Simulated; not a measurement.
# Work and stress of cleavage in SO$_{2}$

The calculation used an electronic-structure code, DFT PBE+D3(BJ), scalar-relativistic, plane waves, PAW. Cutoff 420 eV, Γ-centred 5×5×2 k-points, Gaussian smearing of 0.05 eV. No spin polarisation. Energies are free energies at this smearing, counted from the undisturbed cell; pressure is positive in compression.

Reference structure (relaxed at this level):

```
S O
1.0
     0.00000   -2.95496   -3.09023
     0.00000    2.95496   -3.09023
    12.19433    0.00000    0.00000
S O
4 8
Cartesian
  10.6700 0.0000 -0.0228
  4.5729 0.0000 -0.0228
  1.5243 0.0000 -3.1130
  7.6215 0.0000 -3.1130
  11.5159 -2.0471 -2.3496
  5.4187 -2.0471 -2.3496
  3.7270 2.0471 -2.3496
  9.8242 2.0471 -2.3496
  0.6784 0.9078 -2.3496
  6.7756 0.9078 -2.3496
  2.3701 -0.9078 -2.3496
  8.4673 -0.9078 -2.3496
```

The cut lies on the cell's a–b face, a (1 0 0) plane (indices in the standard cell, whose axes needn't be the Cartesian ones shown) of area 18.26 Å², between layers 1.36 Å apart. Vector c is lengthened by d along the normal with the atoms' Cartesian places fixed: one unrelaxed cut a cell. The traction is positive where the two halves pull on each other.

```csv
d (Å),energy (J/m²),traction (GPa)
-0.30,0.030,-2.34
-0.15,0.006,-0.91
0.00,0.000,0.00
0.25,0.011,0.80
0.50,0.036,1.08
0.75,0.064,1.12
1.00,0.091,1.04
1.50,0.136,0.76
2.00,0.167,0.49
3.00,0.199,0.19
4.50,0.214,0.06
6.00,0.220,0.02
```

Question: What are the work of separation and the cleavage stress, and do they fit the universal binding curve?

Answer: The energy levels off near W ≈ 0.220 J/m² (the traction is down to 0.02 GPa), the energy of the two unrelaxed faces, 0.110 J/m² each on average. The largest sampled traction is 1.12 GPa at d = 0.75 Å, and a parabola through it and its two neighbours peaks at σ_max ≈ 1.12 GPa, d ≈ 0.70 Å. The curve E = W[1 − (1 + d/ℓ)exp(−d/ℓ)] peaks in traction at d = ℓ with σ_max = W/(eℓ); with 1 J/m² per Å = 10 GPa this W and σ_max give ℓ = 0.72 Å. A parabola through that curve at the same three d peaks at 0.75 Å, against 0.70 Å here, a fair fit. Real crystals break at far lower stress, because cracks concentrate it.

The crystal is built of separate molecules, and the cut parts neighbours that are weakly bound, with dispersion added by D3.

The cut is rigid; relaxing the faces lowers these energies and usually the stresses.

Cost: 12 runs of about 6.1 core-minutes in all, on Arm Neoverse V1 (shared hosts).